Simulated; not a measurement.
# GeSe (Fm-3m): a series of runs

One crystal, GeSe, is run at these levels: PBEsol, RPBE, PBE; tasks: single point.

Program: an electronic-structure code. These are calculated values, not measurements. Logs are shortened: lines on timing, memory, paths and dates and some standing lists are left out, and cuts for length are marked.

### 1 Starting point

It takes space group Fm-3m (No. 225, cubic). The conventional cell has a = 5.617 Å, b = 5.617 Å, c = 5.617 Å, α = 90.00°, β = 90.00°, γ = 90.00°. Se (site symmetry m-3m) is surrounded by 6 Ge at 2.81 Å. Around Ge (site symmetry m-3m) lie 6 Se at 2.81 Å.

Measurements of this composition are mostly on another form, of space group No. 62.

### 2 Single point, PBEsol

Contents of input.yaml:

```yaml
crystal:
  lattice:
    - [0.0, 2.8084536552, 2.8084536552]
    - [2.8084536552, 0.0, 2.8084536552]
    - [2.8084536552, 2.8084536552, 0.0]
  atoms:
    - { symbol: Se, position: [0.5, 0.5, 0.5] }
    - { symbol: Ge, position: [0.0, 0.0, 0.0] }
kpoints:
  mp_grid: { grid: [8, 8, 8] }
scf:
  occupations: { method: gaussian, width: 0.02 }
hamiltonian:
  xc: pbesol
  pseudopotentials: { kind: all_electron, lapw: { basis_error: 0.001 } }
output:
  forces: true
  stress: true
  eigenvalues: true
```

Potentials or basis: all-electron LAPW, scalar-relativistic.

Command:

```
$ dft run input.yaml --threads 1 --pin off --max-ram 3072MiB --backend cpu --events-out ev --progress --plain --runs-dir out
```

Output:

```text
Warning: RAYON_NUM_THREADS=1 ignored (pool sized by the plan → 1); use --threads N
LAPW: plane waves up to 7.467 Å⁻¹, error target 1.0e-3 eV per atom; small_component_spin mean_spin; Ge in spheres of 1.428 Å, 22 of its electrons in bands, Dirac shells []; Se in spheres of 1.380 Å, 24 of its electrons in bands, Dirac shells [] (how accurate: hamiltonian.pseudopotentials.lapw.basis_error, Limitations)
Engine: dft, aarch64-unknown-linux-gnu
Pseudopotentials: kind: all_electron
Pseudopotential: Se, LAPW, valence charge 24, lapw/all_electron/scalar/gaussian/Se, Koelling and Harmon's equation, gaussian nucleus
Pseudopotential: Ge, LAPW, valence charge 22, lapw/all_electron/scalar/gaussian/Ge, Koelling and Harmon's equation, gaussian nucleus
Functional definition: PBEsol
  exchange = pbesol_x
  correlation = pbesol_c
Crystal: 2 atoms, lattice volume = 44.303 Å³
Basis set: ecut = 212.45563973522732 eV, 331 PW (Γ), exchange–correlation at level 2
Bands: 28, of which v1, the nominal top of the filled ones, is band 23 counted from 1 (22 counted from 0)
Symmetry: 48 space group operations
Space group: Fm-3m (ITA 225), of the structure as read, at distance tolerance 3.5e-5 Å
k-points: 29 of 512
Non-local potential: Se, projectors of the file, none
Non-local potential: Ge, projectors of the file, none
Initial density: superposition of atomic densities (chi_scale 0.1, normalization cell, long waves kept (reshape's long-wave potential 0.00 eV rms))
Initial wavefunctions: plane waves of lowest kinetic energy (no species holds an atomic orbital)
Functional: x = pbesol(κ = 0.804, μ = 0.12345679012345678), c = pbesol(β = 0.046)
iter 1 solved again at ethr=5.69e-4 eV; its pass at ethr=1.00e-1 eV (dr2=2.62e-1 eV) is discarded
SCF iter   1: F=—  HF=-123156.207324 eV  |F-HF|=—  |Δ(HF+E_count)|=         —  Δρ=1.80e-2  dr2=2.62e-1  ethr=5.69e-4  ⟨swp⟩=2.4  Hψ=5157  notcnv=0
preconditioner: auto → none  [insulator: Δε(μ)=0.130 eV  Ē_g=20.322 eV  σ=0.020 eV  W_gap=1.00  n_scr=14 (ndim 8)  ℏωp=24.9 eV  f_vac=0.035  D(μ)=0.00/eV (n_scr^D=0)  ε∞_Penn≈2.5]
iter 2 solved again at ethr=2.15e-5 eV; its pass at ethr=5.69e-4 eV (dr2=9.87e-3 eV) is discarded
SCF iter   2: F=—  HF=-123156.133037 eV  |F-HF|=—  |Δ(HF+E_count)|=   7.43e-2  Δρ=5.20e-3  dr2=9.88e-3  ethr=2.15e-5  ⟨swp⟩=2.0  Hψ=4261  notcnv=0
SCF iter   3: F=—  HF=-123156.123653 eV  |F-HF|=—  |Δ(HF+E_count)|=   9.38e-3  Δρ=3.17e-3  dr2=4.58e-3  ethr=2.15e-5  ⟨swp⟩=2.0  Hψ=2553  notcnv=0
SCF iter   4: F=—  HF=-123156.123792 eV  |F-HF|=—  |Δ(HF+E_count)|=   1.39e-4  Δρ=9.40e-4  dr2=3.73e-4  ethr=9.97e-6  ⟨swp⟩=2.0  Hψ=2407  notcnv=0
SCF iter   5: F=—  HF=-123156.123743 eV  |F-HF|=—  |Δ(HF+E_count)|=   4.91e-5  Δρ=1.24e-4  dr2=6.02e-6  ethr=8.12e-7  ⟨swp⟩=2.0  Hψ=2408  notcnv=0
SCF iter   6: F=—  HF=-123156.123744 eV  |F-HF|=—  |Δ(HF+E_count)|=   4.31e-7  Δρ=2.27e-5  dr2=2.64e-7  ethr=1.31e-8  ⟨swp⟩=2.0  Hψ=2408  notcnv=0
SCF iter   7: F=-123156.123744 eV  HF=-123156.123744 eV  |F-HF|=5.47e-9  |Δ(HF+E_count)|=   6.52e-8  Δρ=3.77e-6  dr2=4.47e-9  ethr=5.74e-10  ⟨swp⟩=2.3  Hψ=2415  notcnv=0
SCF 1 converged in 7 iterations: F = -123156.123744 eV  dr2 = 4.47e-9
SCF converged after 7 iterations
Free energy (F): -123156.123744 eV
Harris-Foulkes:  -123156.123744 eV  (|F-HF|=5.47e-9)
Internal energy: -123156.123744 eV  (E = F + TS)
E sigma→0 (E₀):  -123156.123744 eV
Fermi energy:    10.642905 eV
--- Per-component energies (eV) ---
  E_band       = -2604.558653
  E_kinetic    = 125905.149401
  E_xc         = -4476.774504
  E_electrostatic = -244584.498641  (all electrons and nuclei)
  E_smearing   = -0.000000  (= −TS)
  E_closure    = 0.000000  (closes the sum)
  E_atoms      = -123146.885920  (free atoms, spherical and without spin; not in F)
  Σ components = -123156.123744   (vs F -123156.123744, Δ=0.00e0)
  Basis errors (estimates in eV, not in F): energy 3.3e-4 per atom: plane waves 3.1e-4 (1.7e-4 summed), levels above the bands 0.0e0, relativity 8.5e-9, radial functions 2.3e-5, core shells 2.0e-13; eigenvalues (radial functions only) 4.0e-6; not estimated: angular momenta, meshes, grids; target (lapw.basis_error) 1.0e-3; muffin-tin radii Ge 1.428 Å, Se 1.380 Å
--- Forces (eV/Å), atoms counted from 1 ---
  atom   1  Se     0.00000000    -0.00000000     0.00000000
  atom   2  Ge    -0.00000000     0.00000000     0.00000000
  max |Σ_I F_I| component: 1.20e-30 eV/Å
--- Stress (GPa, compression-positive) ---
       -1.889326       0.000000      -0.000000
        0.000000      -1.889326       0.000000
       -0.000000       0.000000      -1.889326
  P = ⅓ Tr σ = -1.8893 GPa (-18.893 kbar)
--- Band table (eV; the first three rows and the last of 29) ---
  k-point 0: bands = ["-197.4177", "-153.2803", "-137.0820", "-137.0820", "-137.0820", "-100.5911", "-100.5911", "-100.5911", "-37.5138", "-37.5138", "-37.5121", "-37.5121", "-37.5121", "-14.5369", "-14.5369", "-14.5344", "-14.5344", "-14.5344", "-4.3450", "5.0836", "8.2743", "8.2743", "8.2743", "14.6506", "14.6506", "14.6506", "16.5110", "16.5110"]
  k-point 1: bands = ["-197.4177", "-153.2803", "-137.0820", "-137.0820", "-137.0820", "-100.5911", "-100.5911", "-100.5911", "-37.5138", "-37.5138", "-37.5121", "-37.5121", "-37.5121", "-14.5372", "-14.5372", "-14.5342", "-14.5338", "-14.5338", "-4.1904", "4.3422", "8.2827", "8.2827", "8.7512", "13.8486", "13.8486", "13.8765", "16.5037", "16.9303"]
  k-point 2: bands = ["-197.4177", "-153.2803", "-137.0820", "-137.0820", "-137.0820", "-100.5911", "-100.5911", "-100.5911", "-37.5138", "-37.5138", "-37.5121", "-37.5120", "-37.5120", "-14.5383", "-14.5383", "-14.5339", "-14.5321", "-14.5321", "-3.7572", "2.9298", "8.3329", "8.3329", "9.4597", "12.5633", "12.5633", "12.5900", "17.0152", "18.0903"]
  k-point 28: bands = ["-197.4177", "-153.2803", "-137.0820", "-137.0820", "-137.0820", "-100.5911", "-100.5911", "-100.5911", "-37.5139", "-37.5137", "-37.5120", "-37.5120", "-37.5117", "-14.5440", "-14.5366", "-14.5323", "-14.5323", "-14.5273", "-2.4397", "2.2214", "5.0569", "5.0569", "9.6569", "11.6775", "16.0588", "16.0588", "17.7742", "17.7742"]
```

Run time: 5.2 s. Hardware: 1 thread of Arm Neoverse V2, shared host; peak memory 0.27 GiB.

Results:

- Free energy: -123156.1237 eV
- Pressure: -1.9 GPa
- Band gap on the k mesh: 0.20 eV, direct

Levels at points of the mesh, in eV from the valence-band top:
```csv
k point,band 19,band 20,band 21,band 22,band 23,band 24,band 25,band 26,band 27,band 28
"(0.00, 0.00, 0.00)",-14.89,-5.46,-2.27,-2.27,-2.27,4.11,4.11,4.11,5.97,5.97
"(0.00, 0.00, -0.50)",-13.40,-9.50,-2.03,-2.03,0.00,0.20,0.65,0.65,9.31,10.83
"(0.00, -0.50, -0.50)",-13.09,-7.30,-6.39,-4.14,-4.14,2.74,5.66,5.66,6.97,10.94
```

### 3 Single point, RPBE

Edit input.yaml of step 2 so:

```diff
@@ -13,3 +13,3 @@
 hamiltonian:
-  xc: pbesol
+  xc: rpbe
   pseudopotentials: { kind: all_electron, lapw: { basis_error: 0.001 } }
```

Potentials or basis: all-electron LAPW, scalar-relativistic.

Command:

```
$ dft run input.yaml --threads 1 --pin off --max-ram 3072MiB --backend cpu --events-out ev --progress --plain --runs-dir out
```

Output:

```text
Warning: RAYON_NUM_THREADS=1 ignored (pool sized by the plan → 1); use --threads N
LAPW: plane waves up to 7.462 Å⁻¹, error target 1.0e-3 eV per atom; small_component_spin mean_spin; Ge in spheres of 1.428 Å, 22 of its electrons in bands, Dirac shells []; Se in spheres of 1.380 Å, 24 of its electrons in bands, Dirac shells [] (how accurate: hamiltonian.pseudopotentials.lapw.basis_error, Limitations)
[... 3 set-up lines as earlier in the session ...]
[... 49 lines left out ...]
--- Stress (GPa, compression-positive) ---
        3.200348       0.000000      -0.000000
        0.000000       3.200348      -0.000000
       -0.000000      -0.000000       3.200348
  P = ⅓ Tr σ = 3.2003 GPa (32.003 kbar)
--- Band table (eV; the first three rows and the last of 29) ---
  k-point 0: bands = ["-197.7321", "-153.6413", "-137.1012", "-137.1012", "-137.1012", "-100.6845", "-100.6845", "-100.6845", "-37.2396", "-37.2396", "-37.2386", "-37.2386", "-37.2386", "-14.3603", "-14.3603", "-14.3600", "-14.3600", "-14.3600", "-4.0741", "5.4135", "8.4937", "8.4937", "8.4937", "14.9438", "14.9438", "14.9438", "16.8264", "16.8264"]
  k-point 1: bands = ["-197.7321", "-153.6413", "-137.1012", "-137.1012", "-137.1012", "-100.6845", "-100.6845", "-100.6845", "-37.2396", "-37.2396", "-37.2385", "-37.2385", "-37.2385", "-14.3607", "-14.3607", "-14.3598", "-14.3593", "-14.3593", "-3.9200", "4.6504", "8.5031", "8.5031", "8.9991", "14.1332", "14.1332", "14.1921", "16.8650", "17.2434"]
  k-point 2: bands = ["-197.7321", "-153.6413", "-137.1012", "-137.1012", "-137.1012", "-100.6845", "-100.6845", "-100.6845", "-37.2396", "-37.2396", "-37.2385", "-37.2384", "-37.2384", "-14.3619", "-14.3619", "-14.3595", "-14.3575", "-14.3575", "-3.4884", "3.2204", "8.5549", "8.5549", "9.7454", "12.8425", "12.8425", "12.9239", "17.4152", "18.3985"]
  k-point 28: bands = ["-197.7321", "-153.6413", "-137.1012", "-137.1012", "-137.1012", "-100.6845", "-100.6845", "-100.6845", "-37.2397", "-37.2395", "-37.2384", "-37.2384", "-37.2381", "-14.3673", "-14.3600", "-14.3579", "-14.3579", "-14.3531", "-2.1778", "2.5072", "5.3293", "5.3293", "9.8912", "11.9751", "16.3921", "16.3921", "18.1098", "18.1098"]
```

It took 5.3 s on 1 thread of Arm Neoverse V2, shared host; peak memory 0.27 GiB.

What came out:

| Quantity | Value |
| --- | --- |
| Free energy | -123254.0916 eV |
| Pressure | 3.2 GPa |
| Band gap on the k mesh | 0.12 eV, direct |

Levels at points of the mesh, in eV from the valence-band top:
```
             k point  band 19  band 20  band 21  band 22  band 23  band 24  band 25  band 26  band 27  band 28
  (0.00, 0.00, 0.00)   -14.99    -5.50    -2.42    -2.42    -2.42     4.03     4.03     4.03     5.91     5.91
 (0.00, 0.00, -0.50)   -13.51    -9.58    -2.18    -2.18     0.00     0.12     0.56     0.56     9.39    10.84
(0.00, -0.50, -0.50)   -13.20    -7.38    -6.48    -4.27    -4.27     2.77     5.58     5.58     6.91    10.75
```

A k mesh can miss the band edges.

### 4 Single point, PBE

Edit input.yaml of step 3 so:

```diff
@@ -11,5 +11,5 @@
 scf:
-  occupations: { method: gaussian, width: 0.02 }
+  occupations: { method: gaussian, width: 0.1 }
 hamiltonian:
-  xc: rpbe
+  xc: pbe
   pseudopotentials: { kind: all_electron, lapw: { basis_error: 0.001 } }
```

Potentials or basis: all-electron LAPW, scalar-relativistic.

Command:

```
$ dft run input.yaml --threads 1 --pin off --max-ram 3072MiB --backend cpu --events-out ev --progress --plain --runs-dir out
```

Output:

```text
Warning: RAYON_NUM_THREADS=1 ignored (pool sized by the plan → 1); use --threads N
LAPW: plane waves up to 7.466 Å⁻¹, error target 1.0e-3 eV per atom; small_component_spin mean_spin; Ge in spheres of 1.428 Å, 22 of its electrons in bands, Dirac shells []; Se in spheres of 1.380 Å, 24 of its electrons in bands, Dirac shells [] (how accurate: hamiltonian.pseudopotentials.lapw.basis_error, Limitations)
[... 4 set-up lines as earlier in the session ...]
Functional definition: PBE
  parameter kappa = 0.804
  parameter beta = 0.06672455060314922
  exchange = pbe_x(kappa = kappa, mu = beta*pi^2/3)
  correlation = pbe_c(beta = beta)
Crystal: 2 atoms, lattice volume = 44.303 Å³
Basis set: ecut = 212.36322683645287 eV, 331 PW (Γ), exchange–correlation at level 2
Bands: 28, of which v1, the nominal top of the filled ones, is band 23 counted from 1 (22 counted from 0)
[... 1 set-up line as earlier in the session ...]
[... 25 lines left out ...]
Entropy (-TS):   -0.000551 eV (-0.276 meV/atom)
Fermi energy:    10.821474 eV
--- Per-component energies (eV) ---
  E_band       = -2602.635658
  E_kinetic    = 126008.173011
  E_xc         = -4564.907265
  E_electrostatic = -244685.662175  (all electrons and nuclei)
  E_smearing   = -0.000551  (= −TS)
  E_closure    = 0.000000  (closes the sum)
  E_atoms      = -123233.971925  (free atoms, spherical and without spin; not in F)
  Σ components = -123242.396979   (vs F -123242.396979, Δ=0.00e0)
  Basis errors (estimates in eV, not in F): energy 3.5e-4 per atom: plane waves 3.2e-4 (1.8e-4 summed), levels above the bands 0.0e0, relativity 4.1e-8, radial functions 3.1e-5, core shells 7.3e-14; eigenvalues (radial functions only) 4.1e-6; not estimated: angular momenta, meshes, grids; target (lapw.basis_error) 1.0e-3; muffin-tin radii Ge 1.428 Å, Se 1.380 Å
--- Forces (eV/Å), atoms counted from 1 ---
  atom   1  Se     0.00000000    -0.00000000    -0.00000000
  atom   2  Ge    -0.00000000     0.00000000    -0.00000000
  max |Σ_I F_I| component: 1.08e-30 eV/Å
--- Stress (GPa, compression-positive) ---
        1.485457      -0.000000      -0.000000
       -0.000000       1.485457      -0.000000
       -0.000000      -0.000000       1.485457
  P = ⅓ Tr σ = 1.4855 GPa (14.855 kbar)
--- Band table (eV; the first three rows and the last of 29) ---
  k-point 0: bands = ["-197.6730", "-153.5644", "-137.1398", "-137.1398", "-137.1398", "-100.6960", "-100.6960", "-100.6960", "-37.3523", "-37.3523", "-37.3509", "-37.3509", "-37.3509", "-14.4453", "-14.4453", "-14.4437", "-14.4437", "-14.4437", "-4.1976", "5.2340", "8.4000", "8.4000", "8.4000", "14.8041", "14.8041", "14.8041", "16.7141", "16.7141"]
  k-point 1: bands = ["-197.6730", "-153.5644", "-137.1398", "-137.1398", "-137.1398", "-100.6960", "-100.6960", "-100.6960", "-37.3523", "-37.3523", "-37.3509", "-37.3509", "-37.3509", "-14.4457", "-14.4457", "-14.4436", "-14.4431", "-14.4431", "-4.0435", "4.4888", "8.4095", "8.4095", "8.8859", "14.0031", "14.0031", "14.0461", "16.7288", "17.1312"]
  k-point 2: bands = ["-197.6730", "-153.5644", "-137.1398", "-137.1398", "-137.1398", "-100.6960", "-100.6960", "-100.6960", "-37.3523", "-37.3523", "-37.3508", "-37.3508", "-37.3508", "-14.4468", "-14.4468", "-14.4432", "-14.4414", "-14.4414", "-3.6120", "3.0752", "8.4617", "8.4617", "9.6113", "12.7188", "12.7188", "12.7709", "17.2578", "18.2871"]
  k-point 28: bands = ["-197.6730", "-153.5644", "-137.1398", "-137.1398", "-137.1398", "-100.6960", "-100.6960", "-100.6960", "-37.3524", "-37.3522", "-37.3507", "-37.3507", "-37.3505", "-14.4524", "-14.4450", "-14.4416", "-14.4416", "-14.4367", "-2.3026", "2.3631", "5.2202", "5.2202", "9.7840", "11.8408", "16.2497", "16.2497", "17.9631", "17.9631"]
```

Wall time 5.6 s (1 thread of Arm Neoverse V2, shared host); peak memory 0.27 GiB.

What came out:

```yaml
Free_energy: -123242.3970 eV
Pressure: 1.5 GPa
Band_gap_on_the_k_mesh: 0.14 eV, direct
```

A k mesh can miss the band edges.

### 5 Summary

| level | smearing | gap on the mesh (eV) | pressure (GPa) |
| --- | --- | --- | --- |
| PBEsol | gaussian 0.02 eV | 0.20 | -1.9 |
| RPBE | gaussian 0.02 eV | 0.12 | 3.2 |
| PBE | gaussian 0.1 eV | 0.14 | 1.5 |

Alike in all rows: task single point; potentials or basis all-electron LAPW, scalar-relativistic; no spin polarisation; cell as given; k mesh 8 × 8 × 8; cutoff (eV) 212; basis error allowed 0.001 eV/atom.

On the cell as given the gap runs from 0.12 eV (RPBE) to 0.20 eV (PBEsol). The pressure there spans -1.9 GPa (PBEsol) to 3.2 GPa (RPBE); a positive pressure means that this level wants a larger cell, a negative one a smaller.

Compare energies only between runs with the same functional and basis.
